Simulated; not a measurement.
# MnRh (Pm-3m): further runs

One crystal, MnRh, is run at these levels: LDA; tasks: single point, equation of state.

All numbers are computed with an electronic-structure code; they aren't measurements. Logs are shortened: lines on timing, memory, paths and dates and some standing lists are left out, and cuts for length are marked.

## Step 1: The structure

The structure is cubic, space group Pm-3m (No. 221). The conventional cell has a = 3.044 Å, b = 3.044 Å, c = 3.044 Å, α = 90.00°, β = 90.00°, γ = 90.00°. Around Rh (site symmetry m-3m) lie 8 Mn at 2.64 Å. Around Mn (site symmetry m-3m) lie 8 Rh at 2.64 Å.

## Step 2: Single point, LDA, collinear spin, ferromagnetic start, 13.26 Å³/atom (volume scaled by 0.94)

Input file input.yaml:

```yaml
crystal:
  lattice:
    - [2.9818601149, 0.0, 0.0]
    - [0.0, 2.9818601149, 0.0]
    - [0.0, 0.0, 2.9818601149]
  atoms:
    - { symbol: Rh, position: [0.5, 0.5, 0.5], spin: 0.6 }
    - { symbol: Mn, position: [0.0, 0.0, 0.0], spin: 4.0 }
kpoints:
  mp_grid: { grid: [9, 9, 9] }
scf:
  occupations: { method: fermi_dirac, width: 0.05 }
hamiltonian:
  xc: lda
  pseudopotentials: { kind: all_electron, lapw: { basis_error: 0.001 } }
magnetization:
  spin_polarized: true
output:
  forces: true
  stress: true
  eigenvalues: true
```

Potentials or basis: all-electron LAPW, scalar-relativistic.

Run with:

```console
> dft run input.yaml --threads 2 --pin off --max-ram 6144MiB --backend cpu --events-out ev --progress --plain --runs-dir out
```

The program printed:

```text
Warning: RAYON_NUM_THREADS=2 ignored (pool sized by the plan → 2); use --threads N
LAPW: plane waves up to 8.722 Å⁻¹, error target 1.0e-3 eV per atom; small_component_spin mean_spin; Mn in spheres of 1.267 Å, 15 of its electrons in bands, Dirac shells []; Rh in spheres of 1.316 Å, 27 of its electrons in bands, Dirac shells [] (how accurate: hamiltonian.pseudopotentials.lapw.basis_error, Limitations)
Engine: dft, aarch64-unknown-linux-gnu
Pseudopotentials: kind: all_electron
Pseudopotential: Rh, LAPW, valence charge 27, lapw/all_electron/scalar/gaussian/Rh, Koelling and Harmon's equation, gaussian nucleus
Pseudopotential: Mn, LAPW, valence charge 15, lapw/all_electron/scalar/gaussian/Mn, Koelling and Harmon's equation, gaussian nucleus
Functional definition: SPW92
  exchange = slater_x
  correlation = pw_c
Crystal: 2 atoms, lattice volume = 26.513 Å³
Basis set: ecut = 289.8680581918318 eV, 305 PW (Γ), exchange–correlation at level 2
Bands: 28, of which v1, the nominal top of the filled ones, is band 21 counted from 1 (20 counted from 0)
Symmetry: 48 space group operations
Space group: Pm-3m (ITA 221), of the structure as read, at distance tolerance 3.0e-5 Å
Magnetic group: BNS 221.92 (UNI 1594), of the structure as read, at distance tolerance 3.0e-5 Å
k-points: 35 of 729
Non-local potential: Rh, projectors of the file, none
Non-local potential: Mn, projectors of the file, none
Initial density: superposition of atomic densities (chi_scale 0.1, normalization cell)
Starting moments: Σ|m| = 4.6 μB on 2 of 2 sites
Initial wavefunctions: plane waves of lowest kinetic energy (no species holds an atomic orbital)
Functional: x = slater, c = lda
iter 1 solved again at ethr=6.57e-4 eV; its pass at ethr=1.00e-1 eV (dr2=2.76e-1 eV) is discarded
SCF iter   1: F=—  HF=-161533.201742 eV  |F-HF|=—  |Δ(HF+E_count)|=         —  Δρ=2.42e-2 (↑1.71e-2 ↓2.42e-2)  dr2=2.77e-1  dr2_m=4.62e-2  M=4.010 μB ∫|m|=4.013 μB  β_m=0.30  ethr=6.57e-4  ⟨swp⟩=2.7  Hψ=13110  notcnv=0
Mixer restart at iter 1: flushing history
preconditioner: auto → none  [metal: Δε(μ)=0.047 eV  Ē_g=9.445 eV  σ=0.050 eV  W_gap=0.22  n_scr=6 (ndim 8)  ℏωp=28.8 eV  f_vac=0.000  D(μ)=1.89/eV (n_scr^D=18)  sad-step TF]
SCF iter   2: F=—  HF=-161533.528213 eV  |F-HF|=—  |Δ(HF+E_count)|=   3.26e-1  Δρ=1.36e-2 (↑1.07e-2 ↓1.36e-2)  dr2=4.44e-2  dr2_m=2.33e-2  M=4.019 μB ∫|m|=4.026 μB  β_m=0.39  ethr=6.57e-4  ⟨swp⟩=2.1  Hψ=5959  notcnv=0
SCF iter   3: F=—  HF=-161533.680905 eV  |F-HF|=—  |Δ(HF+E_count)|=   1.53e-1  Δρ=8.47e-3 (↑4.67e-3 ↓8.47e-3)  dr2=3.05e-2  dr2_m=6.13e-3  M=4.013 μB ∫|m|=4.024 μB  β_m=0.46  ethr=1.06e-4  ⟨swp⟩=2.6  Hψ=5927  notcnv=0  defer=1
iter 4 solved again at ethr=3.77e-6 eV; its pass at ethr=7.25e-5 eV (dr2=1.59e-3 eV) is discarded
SCF iter   4: F=—  HF=-161533.740682 eV  |F-HF|=—  |Δ(HF+E_count)|=         —  Δρ=3.05e-3 (↑3.05e-3 ↓2.64e-3)  dr2=1.58e-3  dr2_m=1.42e-3  M=3.979 μB ∫|m|=3.996 μB  β_m=0.46  ethr=3.77e-6  ⟨swp⟩=2.0  Hψ=9672  notcnv=0
the basis was enlarged: its passes take 1.4 MiB over the memory plan, 2 of 2 planned eigensolver slots
SCF iter   5: F=—  HF=-161533.744665 eV  |F-HF|=—  |Δ(HF+E_count)|=   3.98e-3  Δρ=4.61e-4 (↑4.61e-4 ↓4.61e-4)  dr2=1.71e-5  dr2_m=3.92e-5  M=3.971 μB ∫|m|=3.991 μB  β_m=0.66  ethr=3.77e-6  ⟨swp⟩=2.6  Hψ=5649  notcnv=0
SCF iter   6: F=—  HF=-161533.744821 eV  |F-HF|=—  |Δ(HF+E_count)|=   1.56e-4  Δρ=1.37e-4 (↑1.22e-4 ↓1.37e-4)  dr2=9.88e-6  dr2_m=2.33e-6  M=3.972 μB ∫|m|=3.992 μB  β_m=0.73  ethr=4.08e-8  ⟨swp⟩=3.0  Hψ=6062  notcnv=0
SCF iter   7: F=—  HF=-161533.744845 eV  |F-HF|=—  |Δ(HF+E_count)|=   2.45e-5  Δρ=2.53e-5 (↑1.14e-5 ↓2.53e-5)  dr2=1.13e-7  dr2_m=7.18e-8  M=3.973 μB ∫|m|=3.993 μB  β_m=0.85  ethr=2.35e-8  ⟨swp⟩=2.1  Hψ=5495  notcnv=0
SCF iter   8: F=—  HF=-161533.744845 eV  |F-HF|=—  |Δ(HF+E_count)|=   2.67e-7  Δρ=5.98e-6 (↑2.87e-6 ↓5.98e-6)  dr2=2.81e-8  dr2_m=1.30e-9  M=3.972 μB ∫|m|=3.993 μB  β_m=0.84  ethr=2.70e-10  ⟨swp⟩=3.0  Hψ=5737  notcnv=0
SCF iter   9: F=—  HF=-161533.744845 eV  |F-HF|=—  |Δ(HF+E_count)|=   1.98e-9  Δρ=8.42e-7 (↑8.42e-7 ↓2.56e-7)  dr2=3.08e-10  dr2_m=4.02e-11  M=3.972 μB ∫|m|=3.993 μB  β_m=0.83  ethr=6.69e-11  ⟨swp⟩=2.0  Hψ=5487  notcnv=0
SCF iter  10: F=-161533.744845 eV  HF=-161533.744845 eV  |F-HF|=0.00e0  |Δ(HF+E_count)|=  2.04e-10  Δρ=1.41e-7 (↑8.81e-8 ↓1.41e-7)  dr2=2.12e-11  dr2_m=6.18e-13  M=3.972 μB ∫|m|=3.993 μB  ethr=4.97e-12 (applied; sched 1.00e-12)  ⟨swp⟩=2.0  Hψ=5487  notcnv=0
SCF 1 converged in 10 iterations: F = -161533.744845 eV  dr2 = 2.12e-11
SCF converged after 10 iterations
Magnetization: 3.9725 μB (22.9862 up, 19.0138 down)
Absolute magnetization: 3.9927 μB (∫|ρ↑−ρ↓|)
Spin contamination: 0.0801 ħ² per cell (⟨S²⟩ above its minimum at these occupations)
Per-site moments (μB) at R_I (Å): [(0.5961709391372594, 1.3157315805742906), (3.316585820991076, 1.2666349909804333)]
Free energy (F): -161533.744845 eV
Harris-Foulkes:  -161533.744845 eV  (|F-HF|=0.00e0)
Internal energy: -161533.729178 eV  (E = F + TS)
E sigma→0 (E₀):  -161533.737012 eV
Entropy (-TS):   -0.015667 eV (-7.833 meV/atom)
Fermi energy:    20.800310 eV
--- Per-component energies (eV) ---
  E_band       = -3016.932548
  E_kinetic    = 167305.105371
  E_xc         = -5020.847457
  E_electrostatic = -323817.987092  (all electrons and nuclei)
  E_smearing   = -0.015667  (= −TS)
  E_closure    = 0.000000  (closes the sum)
  E_atoms      = -161514.596644  (free atoms, spherical and without spin; not in F)
  Σ components = -161533.744845   (vs F -161533.744845, Δ=0.00e0)
  Basis errors (estimates in eV, not in F): energy 2.8e-4 per atom: plane waves 2.3e-4 (1.2e-4 summed), levels above the bands 1.3e-91, relativity 5.8e-9, radial functions 5.0e-5, core shells 6.1e-7; eigenvalues (radial functions only) 1.6e-6; not estimated: angular momenta, meshes, grids; target (lapw.basis_error) 1.0e-3; muffin-tin radii Mn 1.267 Å, Rh 1.316 Å
--- Forces (eV/Å), atoms counted from 1 ---
  atom   1  Rh     0.00000000     0.00000000    -0.00000000
  atom   2  Mn    -0.00000000    -0.00000000     0.00000000
  max |Σ_I F_I| component: 4.21e-30 eV/Å
--- Stress (GPa, compression-positive) ---
       -6.183944       0.000000       0.000000
        0.000000      -6.183944       0.000000
        0.000000       0.000000      -6.183944
  P = ⅓ Tr σ = -6.1839 GPa (-61.839 kbar)
--- Band table (eV; the first three rows and the last of 70) ---
  k-point 0 ↑: bands = ["-276.0795", "-276.0795", "-276.0354", "-276.0354", "-276.0354", "-59.3220", "-57.7789", "-28.4029", "-28.4029", "-28.4029", "-25.6691", "-25.6691", "-25.6691", "12.4509", "15.0832", "15.0832", "17.9489", "17.9489", "17.9489", "19.7421", "19.7421", "21.1361", "21.1361", "21.1361", "29.5380", "29.5380", "29.5380", "37.2165"]
  k-point 1 ↑: bands = ["-276.0795", "-276.0795", "-276.0354", "-276.0354", "-276.0354", "-59.3208", "-57.7784", "-28.4084", "-28.4008", "-28.4008", "-25.6875", "-25.6698", "-25.6698", "12.7017", "15.2007", "15.2400", "17.9442", "17.9442", "18.0341", "19.5866", "19.8019", "20.8263", "20.8263", "21.0287", "28.3891", "30.1241", "30.1241", "36.9115"]
  k-point 2 ↑: bands = ["-276.0795", "-276.0795", "-276.0354", "-276.0354", "-276.0354", "-59.3180", "-57.7771", "-28.4221", "-28.3953", "-28.3953", "-25.7339", "-25.6716", "-25.6716", "13.4103", "15.5429", "15.6469", "17.9539", "17.9539", "18.2821", "19.1467", "19.9699", "20.1233", "20.1233", "20.7245", "26.1182", "31.6406", "31.6406", "36.2646"]
  k-point 34 ↓: bands = ["-275.9473", "-275.9473", "-275.9473", "-275.9254", "-275.9254", "-57.3026", "-55.8303", "-25.3730", "-25.3483", "-25.3483", "-25.0646", "-25.0646", "-25.0393", "16.7006", "16.8173", "16.8173", "19.4907", "19.4907", "19.5411", "21.1892", "21.1892", "23.0724", "23.0724", "28.4866", "29.8320", "29.8320", "30.2381", "31.7024"]
```

It took 12 s on 2 threads of Arm Neoverse V2, shared host; peak memory 0.45 GiB.

Results:

| Quantity | Value |
| --- | --- |
| Free energy | -161533.7448 eV |
| Pressure | -6.2 GPa |
| Band gap on the k mesh | none (metal or under the smearing width) |
| Net moment | 3.97 μB per cell |
| Absolute moment | 3.99 μB per cell |
| Site moments | Rh +0.60; Mn +3.32 μB |

## Step 3: Single point, LDA, collinear spin, ferromagnetic start, 13.54 Å³/atom (volume scaled by 0.96)

Edit input.yaml of step 2 so:

```diff
@@ -2,5 +2,5 @@
   lattice:
-    - [2.9818601149, 0.0, 0.0]
-    - [0.0, 2.9818601149, 0.0]
-    - [0.0, 0.0, 2.9818601149]
+    - [3.0028598217, 0.0, 0.0]
+    - [0.0, 3.0028598217, 0.0]
+    - [0.0, 0.0, 3.0028598217]
   atoms:
```

Potentials or basis: all-electron LAPW, scalar-relativistic.

Run with:

```console
> dft run input.yaml --threads 2 --pin off --max-ram 6144MiB --backend cpu --events-out ev --progress --plain --runs-dir out
```

Run time: 12 s. Hardware: 2 threads of Arm Neoverse V2, shared host; peak memory 0.45 GiB.

Results (log left out):

```
Free energy            : -161533.7162 eV
Pressure               : -10.0 GPa
Band gap on the k mesh : none (metal or under the smearing width)
Net moment             : 4.01 μB per cell
Absolute moment        : 4.03 μB per cell
Site moments           : Rh +0.58; Mn +3.37 μB
```

## Step 4: Single point, LDA, collinear spin, ferromagnetic start, 13.82 Å³/atom (volume scaled by 0.98)

Edit input.yaml of step 3 so:

```diff
@@ -2,5 +2,5 @@
   lattice:
-    - [3.0028598217, 0.0, 0.0]
-    - [0.0, 3.0028598217, 0.0]
-    - [0.0, 0.0, 3.0028598217]
+    - [3.0235698542, 0.0, 0.0]
+    - [0.0, 3.0235698542, 0.0]
+    - [0.0, 0.0, 3.0235698542]
   atoms:
```

Run with:

```console
> dft run input.yaml --threads 2 --pin off --max-ram 6144MiB --backend cpu --events-out ev --progress --plain --runs-dir out
```

Wall time 12 s (2 threads of Arm Neoverse V2, shared host); peak memory 0.45 GiB.

Results (log left out):

* Free energy: -161533.6750 eV
* Pressure: -13.4 GPa
* Band gap on the k mesh: none (metal or under the smearing width)
* Net moment: 4.05 μB per cell
* Absolute moment: 4.07 μB per cell
* Site moments: Rh +0.57; Mn +3.42 μB

## Step 5: Single point, LDA, collinear spin, ferromagnetic start, 14.10 Å³/atom

Edit input.yaml of step 4 so:

```diff
@@ -2,5 +2,5 @@
   lattice:
-    - [3.0235698542, 0.0, 0.0]
-    - [0.0, 3.0235698542, 0.0]
-    - [0.0, 0.0, 3.0235698542]
+    - [3.044, 0.0, 0.0]
+    - [0.0, 3.044, 0.0]
+    - [0.0, 0.0, 3.044]
   atoms:
```

Run with:

```console
> dft run input.yaml --threads 2 --pin off --max-ram 6144MiB --backend cpu --events-out ev --progress --plain --runs-dir out
```

Wall time 12 s (2 threads of Arm Neoverse V2, shared host); peak memory 0.45 GiB.

Results (log left out):

- Free energy: -161533.6224 eV
- Pressure: -16.5 GPa
- Band gap on the k mesh: none (metal or under the smearing width)
- Net moment: 4.06 μB per cell
- Absolute moment: 4.09 μB per cell
- Site moments: Rh +0.55; Mn +3.45 μB

## Step 6: Single point, LDA, collinear spin, ferromagnetic start, 14.38 Å³/atom (volume scaled by 1.02)

Edit input.yaml of step 5 so:

```diff
@@ -2,5 +2,5 @@
   lattice:
-    - [3.044, 0.0, 0.0]
-    - [0.0, 3.044, 0.0]
-    - [0.0, 0.0, 3.044]
+    - [3.0641595279, 0.0, 0.0]
+    - [0.0, 3.0641595279, 0.0]
+    - [0.0, 0.0, 3.0641595279]
   atoms:
```

Potentials or basis: all-electron LAPW, scalar-relativistic.

Run with:

```console
> dft run input.yaml --threads 2 --pin off --max-ram 6144MiB --backend cpu --events-out ev --progress --plain --runs-dir out
```

Wall time 13 s (2 threads of Arm Neoverse V2, shared host); peak memory 0.45 GiB.

Results (log left out):

```
Free energy            : -161533.5594 eV
Pressure               : -19.2 GPa
Band gap on the k mesh : none (metal or under the smearing width)
Net moment             : 4.08 μB per cell
Absolute moment        : 4.10 μB per cell
Site moments           : Rh +0.53; Mn +3.49 μB
```

## Step 7: Single point, LDA, collinear spin, ferromagnetic start, 14.67 Å³/atom (volume scaled by 1.04)

Edit input.yaml of step 6 so:

```diff
@@ -2,5 +2,5 @@
   lattice:
-    - [3.0641595279, 0.0, 0.0]
-    - [0.0, 3.0641595279, 0.0]
-    - [0.0, 0.0, 3.0641595279]
+    - [3.0840572252, 0.0, 0.0]
+    - [0.0, 3.0840572252, 0.0]
+    - [0.0, 0.0, 3.0840572252]
   atoms:
```

Run with:

```console
> dft run input.yaml --threads 2 --pin off --max-ram 6144MiB --backend cpu --events-out ev --progress --plain --runs-dir out
```

Wall time 13 s (2 threads of Arm Neoverse V2, shared host); peak memory 0.45 GiB.

The run converged. Its results:

* Free energy: -161533.4875 eV
* Pressure: -21.6 GPa
* Band gap on the k mesh: none (metal or under the smearing width)
* Net moment: 4.09 μB per cell
* Absolute moment: 4.12 μB per cell
* Site moments: Rh +0.51; Mn +3.52 μB

## Step 8: Single point, LDA, collinear spin, ferromagnetic start, 14.95 Å³/atom (volume scaled by 1.06)

Edit input.yaml of step 7 so:

```diff
@@ -2,5 +2,5 @@
   lattice:
-    - [3.0840572252, 0.0, 0.0]
-    - [0.0, 3.0840572252, 0.0]
-    - [0.0, 0.0, 3.0840572252]
+    - [3.1037014315, 0.0, 0.0]
+    - [0.0, 3.1037014315, 0.0]
+    - [0.0, 0.0, 3.1037014315]
   atoms:
```

Run with:

```console
> dft run input.yaml --threads 2 --pin off --max-ram 6144MiB --backend cpu --events-out ev --progress --plain --runs-dir out
```

Run time: 12 s. Hardware: 2 threads of Arm Neoverse V2, shared host; peak memory 0.45 GiB.

The run converged. Its results:

```yaml
Free_energy: -161533.4077 eV
Pressure: -23.7 GPa
Band_gap_on_the_k_mesh: none (metal or under the smearing width)
Net_moment: 4.10 μB per cell
Absolute_moment: 4.13 μB per cell
Site_moments: Rh +0.49; Mn +3.56 μB
```

## Step 9: Equation of state, LDA, collinear spin, ferromagnetic start

Potentials or basis: all-electron LAPW, scalar-relativistic.

No new run: the results of the series are fitted here.

Results:

```yaml
Equilibrium_volume: "12.87 Å³/atom (rough: see the caveat)"
Bulk_modulus: 219 GPa (rough)
```

Energy against volume, from the lowest point:
```
volume (Å³/atom)  energy (meV/atom)
          13.257               0.00
          13.539              14.32
          13.821              34.91
          14.103              61.23
          14.385              92.70
          14.667             128.67
          14.949             168.56
```

Caveat: the minimum lies near or beyond the end of the volumes run.
